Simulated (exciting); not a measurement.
# V (Im-3m) in exciting: further runs

Runs on V. Level: LDA-HL. Tasks: equation of state.

Program: exciting (release sodium). These are calculated values, not measurements. Logs are shortened: lines on timing, memory, paths and dates and some standing lists are left out, and cuts for length are marked.

## Step 1: The crystal as given

The structure is cubic, space group Im-3m (No. 229). Conventional cell: a = 3.029 Å, b = 3.029 Å, c = 3.029 Å, α = 90.00°, β = 90.00°, γ = 90.00°. V (site symmetry m-3m) is surrounded by 8 V at 2.62 Å.

## Step 2: Equation of state, LDA-HL, collinear spin, ferromagnetic start, 13.06 Å³/atom (volume scaled by 0.94)

The input, input.xml:

```xml
<input>
  <title>V</title>
  <structure speciespath="./" tshift="false">
    <crystal scale="4.8554375667">
      <basevect>-0.577350269184 0.577350269184 0.577350269184</basevect>
      <basevect>0.577350269184 -0.577350269184 0.577350269184</basevect>
      <basevect>0.577350269184 0.577350269184 -0.577350269184</basevect>
    </crystal>
    <species speciesfile="V.xml" rmt="2">
      <atom coord="0.000000000000 0.000000000000 0.000000000000" bfcmt="0 0 -8"/>
    </species>
  </structure>
  <groundstate do="fromscratch" ngridk="7 7 7" rgkmax="9" gmaxvr="14" lmaxapw="10" lmaxmat="10" lmaxvr="8" stype="Gaussian" swidth="0.00499791" nempty="20" ValenceRelativity="iora*" epsengy="1e-05" epspot="1e-05" maxscl="90" outputlevel="normal">
    <libxc exchange="XC_LDA_X" correlation="XC_LDA_C_HL"/>
    <spin reducebf="0.5"/>
  </groundstate>
</input>
```

Potentials or basis: all-electron LAPW+lo, shipped species files, valence relativity iora*.

Command:

```
$ OMP_NUM_THREADS=1 exciting_smp
```

INFO.OUT:

```text
================================================================================
EXCITING SODIUM started
[... 10 lines left out ...]

 Lattice vectors (cartesian) :
     -2.8032881861      2.8032881861      2.8032881861
      2.8032881861     -2.8032881861      2.8032881861
      2.8032881861      2.8032881861     -2.8032881861

 Reciprocal lattice vectors (cartesian) :
      0.0000000000      1.1206813017      1.1206813017
      1.1206813017      0.0000000000      1.1206813017
      1.1206813017      1.1206813017      0.0000000000

 Unit cell volume                           :      88.1177159831
 Brillouin zone volume                      :       2.8149868693

 Species :    1 (V)
     parameters loaded from                 :    V.xml
     name                                   :    vanadium
     nuclear charge                         :     -23.00000000
     electronic charge                      :      23.00000000
     atomic mass                            :   92860.67376000
     muffin-tin radius                      :       2.00000000
     # of radial points in muffin-tin       :     350

     atomic positions (lattice) :
       1 :   0.00000000  0.00000000  0.00000000

     magnetic fields (cartesian) :
       1 :   0.00000000  0.00000000 -8.00000000

 Total number of atoms per unit cell        :       1

 Spin treatment                             :    spin-polarised
 Global magnetic field (cartesian) :        0.00000000   0.00000000   0.00000000
 collinear magnetisation in z-direction

 Number of Bravais lattice symmetries       :      48
 Number of crystal symmetries               :      48

 k-point grid                               :       7    7    7
 Total number of k-points                   :      20
 k-point set is reduced with crystal symmetries

 R^MT_min * |G+k|_max (rgkmax)              :       9.00000000
 Species with R^MT_min                      :       1 (V)
 Maximum |G+k| for APW functions            :       4.50000000
 Maximum |G| for potential and density      :      14.00000000

 G-vector grid sizes                        :      24    24    24
 Total number of G-vectors                  :    4093

 Maximum angular momentum used for
     APW functions                          :      10
     computing H and O matrix elements      :      10
     potential and density                  :       8
     inner part of muffin-tin               :       2

 Total nuclear charge                       :     -23.00000000
 Total electronic charge                    :      23.00000000
 Total core charge                          :      10.00000000
 Total valence charge                       :      13.00000000

 Number of empty states                     :      20
 Total number of valence states             :      54

 Maximum Hamiltonian size                   :     157
 Maximum number of plane-waves              :     144
 Total number of local-orbitals             :      13

 Exchange-correlation type                  :     100
     libxc; exchange: Slater exchange; correlation: Hedin & Lundqvist (see libxc for references)

 Smearing scheme                            :    Gaussian
 Smearing width                             :       0.00499791

 Using multisecant Broyden potential mixing
[... 16 lines left out ...]
+ SCF iteration number :    1                                                  +
++++++++++++++++++++++++++++++++++++++++++++++++++++++++++++++++++++++++++++++++
 Total energy                               :      -943.59380513
 _______________________________________________________________
 Fermi energy                               :         0.42757414
 Kinetic energy                             :       958.43226229
 Coulomb energy                             :     -1858.73532935
 Exchange energy                            :       -41.40860855
 Correlation energy                         :        -1.88212952
 No external B-field energy in total energy

 DOS at Fermi energy (states/Ha/cell)       :        38.69555749

 Electron charges :
[... 38 lines left out ...]
 Total energy                               :      -947.17377509
 _______________________________________________________________
 Fermi energy                               :         0.40293286
 Kinetic energy                             :       956.77352112
 Coulomb energy                             :     -1860.49434886
 Exchange energy                            :       -41.56623320
 Correlation energy                         :        -1.88671415
 No external B-field energy in total energy
[... 573 lines left out ...]
 Moments :
     interstitial                           :         0.00000457
     moment in muffin-tin spheres :
                  atom     1     V          :         0.00001236
     total moment in muffin-tins            :         0.00001236
     total moment                           :         0.00001693

 RMS change in effective potential (target) :  0.361077E-07  ( 0.100000E-04)
 Absolute change in total energy   (target) :  0.205378E-05  ( 0.100000E-04)
 Charge distance                   (target) :  0.172553E-07  ( 0.100000E-04)

++++++++++++++++++++++++++++++++++++++++++++++++++++++++++++++++++++++++++++++++
+ SCF iteration number :   20                                                  +
++++++++++++++++++++++++++++++++++++++++++++++++++++++++++++++++++++++++++++++++
 Total energy                               :      -947.39324117
 _______________________________________________________________
 Fermi energy                               :         0.40134683
 Kinetic energy                             :       956.67757264
 Coulomb energy                             :     -1860.60580816
 Exchange energy                            :       -41.57789861
 Correlation energy                         :        -1.88710704
 No external B-field energy in total energy

 DOS at Fermi energy (states/Ha/cell)       :        39.72633933

 Electron charges :
     core                                   :        10.00000000
     core leakage                           :         0.00000001
     valence                                :        13.00000000
     interstitial                           :         2.26953405
     charge in muffin-tin spheres :
                  atom     1     V          :        20.73046595
     total charge in muffin-tins            :        20.73046595
     total charge                           :        23.00000000

 Moments :
     interstitial                           :         0.00000333
     moment in muffin-tin spheres :
                  atom     1     V          :         0.00000879
     total moment in muffin-tins            :         0.00000879
     total moment                           :         0.00001212

 RMS change in effective potential (target) :  0.295732E-07  ( 0.100000E-04)
 Absolute change in total energy   (target) :  0.553421E-06  ( 0.100000E-04)
 Charge distance                   (target) :  0.206511E-08  ( 0.100000E-04)

++++++++++++++++++++++++++++++++++++++++++++++++++++++++++++++++++++++++++++++++
| Convergency criteria checked for the last 2 iterations                       +
| Convergence targets achieved. Performing final SCF iteration                 +
++++++++++++++++++++++++++++++++++++++++++++++++++++++++++++++++++++++++++++++++
 Total energy                               :      -947.39324203
 _______________________________________________________________
 Fermi energy                               :         0.40134684
 Kinetic energy                             :       956.67757227
 Coulomb energy                             :     -1860.60580858
 Exchange energy                            :       -41.57789867
 Correlation energy                         :        -1.88710704
 No external B-field energy in total energy

 DOS at Fermi energy (states/Ha/cell)       :        39.72633550

 Electron charges :
     core                                   :        10.00000000
     core leakage                           :         0.00000001
     valence                                :        13.00000000
     interstitial                           :         2.26953397
     charge in muffin-tin spheres :
                  atom     1     V          :        20.73046603
     total charge in muffin-tins            :        20.73046603
     total charge                           :        23.00000000

 Moments :
     interstitial                           :         0.00000228
     moment in muffin-tin spheres :
                  atom     1     V          :         0.00000592
     total moment in muffin-tins            :         0.00000592
     total moment                           :         0.00000820

++++++++++++++++++++++++++++++++++++++++++++++++++++++++++++++++++++++++++++++++
[... 12 lines left out ...]
| EXCITING SODIUM stopped                                                      =
================================================================================
```

Wall time 37 s (1 thread of Arm Neoverse V1, shared host); peak memory 0.11 GiB.

What came out:

* Free energy: -25779.8969 eV
* Band gap on the k mesh: none (metal or under the smearing width)
* Net moment: 0.00 μB per cell
* All electrons inside the program's atomic spheres: V 20.73 (radii V 2.0 bohr)
* Density of states at the Fermi level: 1.46 states/eV per cell

Caveat: the k mesh is coarse (spacing up to 0.43 Å⁻¹), so the values aren't converged; the log's total energy holds no entropy term; the free energy is that total less TS from the occupations; the starting moments collapsed, and a magnetic state may lie lower.

## Step 3: Equation of state, LDA-HL, collinear spin, ferromagnetic start, 13.34 Å³/atom (volume scaled by 0.96)

input.xml: that of step 2 with these lines changed.

```diff
@@ -3,6 +3,6 @@
   <structure speciespath="./" tshift="false">
-    <crystal scale="4.8554375667">
-      <basevect>-0.577350269184 0.577350269184 0.577350269184</basevect>
-      <basevect>0.577350269184 -0.577350269184 0.577350269184</basevect>
-      <basevect>0.577350269184 0.577350269184 -0.577350269184</basevect>
+    <crystal scale="4.8896319157">
+      <basevect>-0.577350269185 0.577350269185 0.577350269185</basevect>
+      <basevect>0.577350269185 -0.577350269185 0.577350269185</basevect>
+      <basevect>0.577350269185 0.577350269185 -0.577350269185</basevect>
     </crystal>
```

Potentials or basis: all-electron LAPW+lo, shipped species files, valence relativity iora*.

Command:

```
$ OMP_NUM_THREADS=1 exciting_smp
```

Wall time 37 s (1 thread of Arm Neoverse V1, shared host); peak memory 0.11 GiB.

It converged, with:

| Item | Value |
| --- | --- |
| Free energy | -25779.8827 eV |
| Band gap on the k mesh | none (metal or under the smearing width) |
| Net moment | 0.00 μB per cell |
| All electrons inside the program's atomic spheres | V 20.71 (radii V 2.0 bohr) |
| Density of states at the Fermi level | 1.41 states/eV per cell |

Caveat: the k mesh is coarse (spacing up to 0.42 Å⁻¹), so the values aren't converged; the log's total energy holds no entropy term; the free energy is that total less TS from the occupations; the starting moments collapsed, and a magnetic state may lie lower.

## Step 4: Equation of state, LDA-HL, collinear spin, ferromagnetic start, 13.61 Å³/atom (volume scaled by 0.98)

input.xml: that of step 3 with these lines changed.

```diff
@@ -3,6 +3,6 @@
   <structure speciespath="./" tshift="false">
-    <crystal scale="4.8896319157">
-      <basevect>-0.577350269185 0.577350269185 0.577350269185</basevect>
-      <basevect>0.577350269185 -0.577350269185 0.577350269185</basevect>
-      <basevect>0.577350269185 0.577350269185 -0.577350269185</basevect>
+    <crystal scale="4.9233545806">
+      <basevect>-0.577350269189 0.577350269189 0.577350269189</basevect>
+      <basevect>0.577350269189 -0.577350269189 0.577350269189</basevect>
+      <basevect>0.577350269189 0.577350269189 -0.577350269189</basevect>
     </crystal>
```

Command:

```
$ OMP_NUM_THREADS=1 exciting_smp
```

It took 48 s on 1 thread of Arm Neoverse V1, shared host; peak memory 0.11 GiB.

Results (log left out):

```yaml
Free_energy: -25779.8623 eV
Band_gap_on_the_k_mesh: none (metal or under the smearing width)
Net_moment: 0.00 μB per cell
All_electrons_inside_the_program's_atomic_spheres: V 20.69 (radii V 2.0 bohr)
Density_of_states_at_the_Fermi_level: 1.40 states/eV per cell
```

Caveat: the k mesh is coarse (spacing up to 0.42 Å⁻¹), so the values aren't converged; the log's total energy holds no entropy term; the free energy is that total less TS from the occupations; the starting moments collapsed, and a magnetic state may lie lower.

## Step 5: Equation of state, LDA-HL, collinear spin, ferromagnetic start, 13.89 Å³/atom

input.xml: that of step 4 with these lines changed.

```diff
@@ -3,6 +3,6 @@
   <structure speciespath="./" tshift="false">
-    <crystal scale="4.9233545806">
-      <basevect>-0.577350269189 0.577350269189 0.577350269189</basevect>
-      <basevect>0.577350269189 -0.577350269189 0.577350269189</basevect>
-      <basevect>0.577350269189 0.577350269189 -0.577350269189</basevect>
+    <crystal scale="4.9566214992">
+      <basevect>-0.577350269188 0.577350269188 0.577350269188</basevect>
+      <basevect>0.577350269188 -0.577350269188 0.577350269188</basevect>
+      <basevect>0.577350269188 0.577350269188 -0.577350269188</basevect>
     </crystal>
```

Command:

```
$ OMP_NUM_THREADS=1 exciting_smp
```

It took 41 s on 1 thread of Arm Neoverse V1, shared host; peak memory 0.11 GiB.

Results (log left out):

```
Free energy                                       : -25779.8358 eV
Band gap on the k mesh                            : none (metal or under the smearing width)
Net moment                                        : 0.00 μB per cell
All electrons inside the program's atomic spheres : V 20.68 (radii V 2.0 bohr)
Density of states at the Fermi level              : 1.40 states/eV per cell
```

Caveat: the k mesh is coarse (spacing up to 0.42 Å⁻¹), so the values aren't converged; the log's total energy holds no entropy term; the free energy is that total less TS from the occupations; the starting moments collapsed, and a magnetic state may lie lower.

## Step 6: Equation of state, LDA-HL, collinear spin, ferromagnetic start, 14.17 Å³/atom (volume scaled by 1.02)

input.xml: that of step 5 with these lines changed.

```diff
@@ -3,6 +3,6 @@
   <structure speciespath="./" tshift="false">
-    <crystal scale="4.9566214992">
-      <basevect>-0.577350269188 0.577350269188 0.577350269188</basevect>
-      <basevect>0.577350269188 -0.577350269188 0.577350269188</basevect>
-      <basevect>0.577350269188 0.577350269188 -0.577350269188</basevect>
+    <crystal scale="4.9894477637">
+      <basevect>-0.577350269190 0.577350269190 0.577350269190</basevect>
+      <basevect>0.577350269190 -0.577350269190 0.577350269190</basevect>
+      <basevect>0.577350269190 0.577350269190 -0.577350269190</basevect>
     </crystal>
```

Potentials or basis: all-electron LAPW+lo, shipped species files, valence relativity iora*.

Command:

```
$ OMP_NUM_THREADS=1 exciting_smp
```

Run time: 44 s. Hardware: 1 thread of Arm Neoverse V1, shared host; peak memory 0.1 GiB.

The run converged. Its results:

```yaml
Free_energy: -25779.8043 eV
Band_gap_on_the_k_mesh: none (metal or under the smearing width)
Net_moment: 0.00 μB per cell
All_electrons_inside_the_program's_atomic_spheres: V 20.66 (radii V 2.0 bohr)
Density_of_states_at_the_Fermi_level: 1.43 states/eV per cell
```

Caveat: the k mesh is coarse (spacing up to 0.42 Å⁻¹), so the values aren't converged; the log's total energy holds no entropy term; the free energy is that total less TS from the occupations; the starting moments collapsed, and a magnetic state may lie lower.

## Step 7: Equation of state, LDA-HL, collinear spin, ferromagnetic start, 14.45 Å³/atom (volume scaled by 1.04)

input.xml: that of step 6 with these lines changed.

```diff
@@ -3,6 +3,6 @@
   <structure speciespath="./" tshift="false">
-    <crystal scale="4.9894477637">
-      <basevect>-0.577350269190 0.577350269190 0.577350269190</basevect>
-      <basevect>0.577350269190 -0.577350269190 0.577350269190</basevect>
-      <basevect>0.577350269190 0.577350269190 -0.577350269190</basevect>
+    <crystal scale="5.0218476832">
+      <basevect>-0.577350269185 0.577350269185 0.577350269185</basevect>
+      <basevect>0.577350269185 -0.577350269185 0.577350269185</basevect>
+      <basevect>0.577350269185 0.577350269185 -0.577350269185</basevect>
     </crystal>
```

Command:

```
$ OMP_NUM_THREADS=1 exciting_smp
```

It took 42 s on 1 thread of Arm Neoverse V1, shared host; peak memory 0.1 GiB.

The run converged. Its results:

```yaml
Free_energy: -25779.7681 eV
Band_gap_on_the_k_mesh: none (metal or under the smearing width)
Net_moment: 0.00 μB per cell
All_electrons_inside_the_program's_atomic_spheres: V 20.65 (radii V 2.0 bohr)
Density_of_states_at_the_Fermi_level: 1.46 states/eV per cell
```

Caveat: the k mesh is coarse (spacing up to 0.41 Å⁻¹), so the values aren't converged; the log's total energy holds no entropy term; the free energy is that total less TS from the occupations; the starting moments collapsed, and a magnetic state may lie lower.

## Step 8: Equation of state, LDA-HL, collinear spin, ferromagnetic start, 14.72 Å³/atom (volume scaled by 1.06)

input.xml: that of step 7 with these lines changed.

```diff
@@ -3,6 +3,6 @@
   <structure speciespath="./" tshift="false">
-    <crystal scale="5.0218476832">
-      <basevect>-0.577350269185 0.577350269185 0.577350269185</basevect>
-      <basevect>0.577350269185 -0.577350269185 0.577350269185</basevect>
-      <basevect>0.577350269185 0.577350269185 -0.577350269185</basevect>
+    <crystal scale="5.0538348364">
+      <basevect>-0.577350269184 0.577350269184 0.577350269184</basevect>
+      <basevect>0.577350269184 -0.577350269184 0.577350269184</basevect>
+      <basevect>0.577350269184 0.577350269184 -0.577350269184</basevect>
     </crystal>
```

Command:

```
$ OMP_NUM_THREADS=1 exciting_smp
```

It took 40 s on 1 thread of Arm Neoverse V1, shared host; peak memory 0.11 GiB.

It converged, with:

- Free energy: -25779.7289 eV
- Band gap on the k mesh: none (metal or under the smearing width)
- Net moment: 0.00 μB per cell
- All electrons inside the program's atomic spheres: V 20.63 (radii V 2.0 bohr)
- Density of states at the Fermi level: 1.50 states/eV per cell

Caveat: the k mesh is coarse (spacing up to 0.41 Å⁻¹), so the values aren't converged; the log's total energy holds no entropy term; the free energy is that total less TS from the occupations; the starting moments collapsed, and a magnetic state may lie lower.

## Step 9: Equation of state, LDA-HL, collinear spin, ferromagnetic start

Potentials or basis: all-electron LAPW+lo, shipped species files, valence relativity iora*.

This step only gathers the single runs of the series.

What came out:

| Item | Value |
| --- | --- |
| Equilibrium volume | outside the volumes run |

Energy against volume, from the lowest point:
| volume (Å³/atom) | energy (meV/atom) |
| --- | --- |
| 13.058 | 0.00 |
| 13.336 | 14.19 |
| 13.613 | 34.60 |
| 13.891 | 61.12 |
| 14.169 | 92.62 |
| 14.447 | 128.84 |
| 14.725 | 168.06 |

Caveat: the k mesh is coarse (spacing up to 0.42 Å⁻¹), so the values aren't converged; the minimum lies near or beyond the end of the volumes run.
